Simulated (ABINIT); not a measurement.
# AlIr (Pm-3m) in ABINIT: single point with LDA

Aim: the single point of AlIr with LDA.

Everything below comes from runs of ABINIT 10.8.3 (patched build). Logs are shortened: lines on timing, memory, paths and dates and some standing lists are left out, and cuts for length are marked. The log counts tension as positive stress, the text compression.

## (1) The crystal as given

The structure is cubic, space group Pm-3m (No. 221). The conventional cell has a = 2.995 Å, b = 2.995 Å, c = 2.995 Å, α = 90.00°, β = 90.00°, γ = 90.00°. Around Ir (site symmetry m-3m) lie 8 Al at 2.59 Å. Al (site symmetry m-3m) is surrounded by 8 Ir at 2.59 Å.

The cell comes from a database or a generator and needn't be the stable form of this composition.

## (2) Single point, LDA

The input, run.abi:

```
# Pseudopotentials
pp_dirpath "./"
pseudos "Ir.upf, Al.upf"

# Structure
acell 3*1.0
rprim
     5.6588885317     0.0000000000     0.0000000000
     0.0000000000     5.6588885317     0.0000000000
     0.0000000000     0.0000000000     5.6588885317
ntypat 2
znucl 77 13
natom 2
typat 1 2
xred
     0.5000000000     0.5000000000     0.5000000000
     0.0000000000     0.0000000000     0.0000000000

# Plane-wave basis
ecut 26.0

# k points
kptopt 1
ngkpt 7 7 7
nshiftk 1
shiftk 0.0 0.0 0.0

# Exchange and correlation
ixc 7

# Bands and occupations
nband 14
occopt 3
tsmear 0.00183747

# SCF cycle
nstep 100
tolvrs 1.0e-10

# Output
iomode 3
prtwf 0
prtden 0
prteig 0
prtebands 0
enunit 1
```

Potentials or basis: PseudoDojo NC SR LDA v0.4.1 standard.

Started as:

```console
$ mpirun --bind-to none -np 4 abinit run.abi > log 2>&1
```

run.abo:

```text
.Version 10.8.3 of ABINIT
 Symmetries : space group Pm -3 m (#221); Bravais cP (primitive cubic)
================================================================================
 Values of the parameters that define the memory need of the present run
     intxc =       0    ionmov =       0      iscf =       7    lmnmax =       8
     lnmax =       8     mgfft =      27  mpssoang =       4    mqgrid =    3001
     natom =       2  nloc_mem =       1    nspden =       1   nspinor =       1
    nsppol =       1      nsym =      48    n1xccc =    2501    ntypat =       2
    occopt =       3   xclevel =       1
       mpw =        1165          nfft =       19683          nkpt =          20
================================================================================
================================================================================

--------------------------------------------------------------------------------
------------- Echo of variables that govern the present computation ------------
--------------------------------------------------------------------------------
 -outvars: echo values of preprocessed input variables --------
            acell      1.0000000000E+00  1.0000000000E+00  1.0000000000E+00 Bohr
              amu      1.92220000E+02  2.69815390E+01
             ecut      2.60000000E+01 Hartree
           enunit           1
              ixc           7
         kptrlatt        7    0    0      0    7    0      0    0    7
          kptrlen      3.96122197E+01
            natom           2
            nband          14
            ngfft          27      27      27
             nkpt          20
            nstep         100
             nsym          48
           ntypat           2
           occopt           3
           prtden           0
        prtebands           0
           prteig           0
            prtwf           0
            rprim      5.6588885317E+00  0.0000000000E+00  0.0000000000E+00
                       0.0000000000E+00  5.6588885317E+00  0.0000000000E+00
                       0.0000000000E+00  0.0000000000E+00  5.6588885317E+00
          spgroup         221
           tolvrs      1.00000000E-10
           tsmear      1.83747000E-03 Hartree
            typat      1  2
           xangst      1.4972774240E+00  1.4972774240E+00  1.4972774240E+00
                       0.0000000000E+00  0.0000000000E+00  0.0000000000E+00
            xcart      2.8294442658E+00  2.8294442658E+00  2.8294442658E+00
                       0.0000000000E+00  0.0000000000E+00  0.0000000000E+00
             xred      5.0000000000E-01  5.0000000000E-01  5.0000000000E-01
                       0.0000000000E+00  0.0000000000E+00  0.0000000000E+00
            znucl       77.00000   13.00000

================================================================================

 chkinp: Checking input parameters for consistency.

================================================================================
== DATASET  1 ==================================================================

--- !DatasetInfo
iteration_state: {dtset: 1, }
dimensions: {natom: 2, nkpt: 20, mband: 14, nsppol: 1, nspinor: 1, nspden: 1, mpw: 1165, }
cutoff_energies: {ecut:  26.0, pawecutdg:  -1.0, }
electrons: {nelect:   2.00000000E+01, charge:   0.00000000E+00, occopt:   3.00000000E+00, tsmear:   1.83747000E-03, }
meta: {optdriver: 0, ionmov: 0, optcell: 0, iscf: 7, paral_kgb: 0, }
...

 Exchange-correlation functional for the present dataset will be:
  LDA: Perdew-Wang 92 LSD fit to Ceperley-Alder data - ixc=7
  J.P.Perdew and Y.Wang, PRB 45, 13244 (1992)

 Real(R)+Recip(G) space primitive vectors, cartesian coordinates (Bohr,Bohr^-1):
 R(1)=  5.6588885  0.0000000  0.0000000  G(1)=  0.1767131  0.0000000  0.0000000
 R(2)=  0.0000000  5.6588885  0.0000000  G(2)=  0.0000000  0.1767131  0.0000000
 R(3)=  0.0000000  0.0000000  5.6588885  G(3)=  0.0000000  0.0000000  0.1767131
 Unit cell volume ucvol=  1.8121470E+02 bohr^3
 Angles (23,13,12)=  9.00000000E+01  9.00000000E+01  9.00000000E+01 degrees

 getcut: wavevector=  0.0000  0.0000  0.0000  ngfft=  27  27  27
         ecut(hartree)=     26.000   => boxcut(ratio)=   2.00166

--- Pseudopotential description ------------------------------------------------
- pspini: atom type   1  psp file is ./Ir.upf
12 -1012 3 -1 1296                            pspcod,pspxc,lmax,lloc,mmax
     nproj     2     2     2     2

- pspini: atom type   2  psp file is ./Al.upf
12 -1012 2 -1 1854                            pspcod,pspxc,lmax,lloc,mmax
     nproj     2     2     2     0

   5.62738542E+02                                ecore*ucvol(ha*bohr**3)
--------------------------------------------------------------------------------

================================================================================

--- !BeginCycle
iteration_state: {dtset: 1, }
solver: {iscf: 7, nstep: 100, nline: 4, wfoptalg: 0, }
tolerances: {tolvrs: 1.00E-10, }
...

     iter   Etot(hartree)      deltaE(h)  residm     vres2
 ETOT  1  -117.32984079729    -1.173E+02 1.325E-01 5.524E+00
 ETOT  2  -117.39414811718    -6.431E-02 9.817E-03 7.247E-01
 ETOT  3  -117.39398284510     1.653E-04 5.803E-03 8.264E-01
 ETOT  4  -117.39436285858    -3.800E-04 3.715E-03 6.860E-04
 ETOT  5  -117.39436320248    -3.439E-07 2.006E-03 3.322E-05
 ETOT  6  -117.39436321563    -1.315E-08 8.215E-04 3.462E-07
 ETOT  7  -117.39436321576    -1.242E-10 3.548E-04 8.146E-10
 ETOT  8  -117.39436321576    -3.638E-12 1.370E-04 3.120E-12

 At SCF step    8       vres2   =  3.12E-12 < tolvrs=  1.00E-10 =>converged.

 Cartesian components of stress tensor (hartree/bohr^3)
  sigma(1 1)=  2.89832236E-04  sigma(3 2)=  0.00000000E+00
  sigma(2 2)=  2.89832236E-04  sigma(3 1)=  0.00000000E+00
  sigma(3 3)=  2.89832236E-04  sigma(2 1)=  0.00000000E+00

--- !ResultsGS
iteration_state: {dtset: 1, }
comment   : Summary of ground state results
lattice_vectors:
- [  5.6588885,   0.0000000,   0.0000000, ]
- [  0.0000000,   5.6588885,   0.0000000, ]
- [  0.0000000,   0.0000000,   5.6588885, ]
lattice_lengths: [   5.65889,    5.65889,    5.65889, ]
lattice_angles: [ 90.000,  90.000,  90.000, ] # degrees, (23, 13, 12)
lattice_volume:   1.8121470E+02
convergence: {deltae: -3.638E-12, res2:  3.120E-12, residm:  1.370E-04, diffor: null, }
etotal    :  -1.17394363E+02
entropy   :   0.00000000E+00
fermie    :   5.31426795E-01
cartesian_stress_tensor: # hartree/bohr^3
- [  2.89832236E-04,   0.00000000E+00,   0.00000000E+00, ]
- [  0.00000000E+00,   2.89832236E-04,   0.00000000E+00, ]
- [  0.00000000E+00,   0.00000000E+00,   2.89832236E-04, ]
pressure_GPa:  -8.5272E+00
xred      :
- [  5.0000E-01,   5.0000E-01,   5.0000E-01, Ir]
- [  0.0000E+00,   0.0000E+00,   0.0000E+00, Al]
cartesian_forces: # hartree/bohr
- [ -0.00000000E+00,  -0.00000000E+00,  -0.00000000E+00, ]
- [ -0.00000000E+00,  -0.00000000E+00,  -0.00000000E+00, ]
force_length_stats: {min:   0.00000000E+00, max:   0.00000000E+00, mean:   0.00000000E+00, }
...

 Integrated electronic density in atomic spheres:
 ------------------------------------------------
 Atom  Sphere_radius  Integrated_density
    1        2.00000         13.47064767
    2        2.00000          1.02585035
================================================================================

 ----iterations are completed or convergence reached----

 Mean square residual over all n,k,spin=   13.037E-07; max=  13.695E-05
 reduced coordinates (array xred) for    2 atoms
       0.500000000000      0.500000000000      0.500000000000
       0.000000000000      0.000000000000      0.000000000000
 rms dE/dt=  0.0000E+00; max dE/dt=  0.0000E+00; dE/dt below (all hartree)
    1       0.000000000000      0.000000000000      0.000000000000
    2       0.000000000000      0.000000000000      0.000000000000

 cartesian coordinates (angstrom) at end:
    1      1.49727742399222     1.49727742399222     1.49727742399222
    2      0.00000000000000     0.00000000000000     0.00000000000000

 cartesian forces (hartree/bohr) at end:
    1     -0.00000000000000    -0.00000000000000    -0.00000000000000
    2     -0.00000000000000    -0.00000000000000    -0.00000000000000
 frms,max,avg= 0.0000000E+00 0.0000000E+00   0.000E+00  0.000E+00  0.000E+00 h/b

 cartesian forces (eV/Angstrom) at end:
    1     -0.00000000000000    -0.00000000000000    -0.00000000000000
    2     -0.00000000000000    -0.00000000000000    -0.00000000000000
 frms,max,avg= 0.0000000E+00 0.0000000E+00   0.000E+00  0.000E+00  0.000E+00 e/A
 length scales=  1.000000000000  1.000000000000  1.000000000000 bohr
              =  0.529177210544  0.529177210544  0.529177210544 angstroms
 Fermi (or HOMO) energy (eV) =  14.46086   Average Vxc (eV)= -13.17633
 Eigenvalues (   eV  ) for nkpt=  20  k points:
 kpt#   1, nband= 14, wtk=  0.00292, kpt=  0.0000  0.0000  0.0000 (reduced coord)
 -78.45074  -35.15320  -35.15320  -35.15320    2.17786    8.61129    8.61129   12.66906
  12.66906   12.66906   18.62777   18.62777   18.62777   24.38054
 prteigrs : prtvol=0 or 1, do not print more k-points.

--- !EnergyTerms
iteration_state     : {dtset: 1, }
comment             : Components of total free energy in Hartree
kinetic             :  3.32462948965705E+01
hartree             :  2.35874122206127E+01
xc                  : -2.25229013463405E+01
Ewald energy        : -8.19341212177506E+01
psp_core            :  3.10536921226619E+00
local_psp           : -7.91465492302015E+01
non_local_psp       :  6.27025384397482E+00
internal            : -1.17394241620868E+02
'-kT*entropy'       : -1.21594893726582E-04
total_energy        : -1.17394363215762E+02
total_energy_eV     : -3.19446336056509E+03
band_energy         : -9.24813636866255E+00
...

 Cartesian components of stress tensor (hartree/bohr^3)
  sigma(1 1)=  2.89832236E-04  sigma(3 2)=  0.00000000E+00
  sigma(2 2)=  2.89832236E-04  sigma(3 1)=  0.00000000E+00
  sigma(3 3)=  2.89832236E-04  sigma(2 1)=  0.00000000E+00

-Cartesian components of stress tensor (GPa)         [Pressure= -8.5272E+00 GPa]
- sigma(1 1)=  8.52715878E+00  sigma(3 2)=  0.00000000E+00
- sigma(2 2)=  8.52715878E+00  sigma(3 1)=  0.00000000E+00
- sigma(3 3)=  8.52715878E+00  sigma(2 1)=  0.00000000E+00

== END DATASET(S) ==============================================================
================================================================================

 -outvars: echo values of variables after computation  --------
            acell      1.0000000000E+00  1.0000000000E+00  1.0000000000E+00 Bohr
           etotal     -1.1739436322E+02
            fcart     -0.0000000000E+00 -0.0000000000E+00 -0.0000000000E+00
                      -0.0000000000E+00 -0.0000000000E+00 -0.0000000000E+00
            rprim      5.6588885317E+00  0.0000000000E+00  0.0000000000E+00
                       0.0000000000E+00  5.6588885317E+00  0.0000000000E+00
                       0.0000000000E+00  0.0000000000E+00  5.6588885317E+00
           strten      2.8983223595E-04  2.8983223595E-04  2.8983223595E-04
                       0.0000000000E+00  0.0000000000E+00  0.0000000000E+00
           xangst      1.4972774240E+00  1.4972774240E+00  1.4972774240E+00
                       0.0000000000E+00  0.0000000000E+00  0.0000000000E+00
             xred      5.0000000000E-01  5.0000000000E-01  5.0000000000E-01
                       0.0000000000E+00  0.0000000000E+00  0.0000000000E+00
 Calculation completed.
```

It took 2.7 s on 4 MPI ranks of Intel Xeon 6975P-C (Granite Rapids), shared host; peak memory 0.2 GiB.

Results:

* Free energy: -3194.4634 eV
* Band gap on the k mesh: none (metal or under the smearing width)
* Valence electrons inside the program's atomic spheres: Ir 13.47; Al 1.03

Levels at points of the mesh, in eV from the Fermi level:
```
           k point  band 7  band 8  band 9  band 10  band 11  band 12  band 13  band 14
(0.00, 0.00, 0.00)   -5.85   -1.79   -1.79    -1.79     4.17     4.17     4.17     9.92
```

Caveat: the cutoff is too short for stress, so the log's stress isn't used.
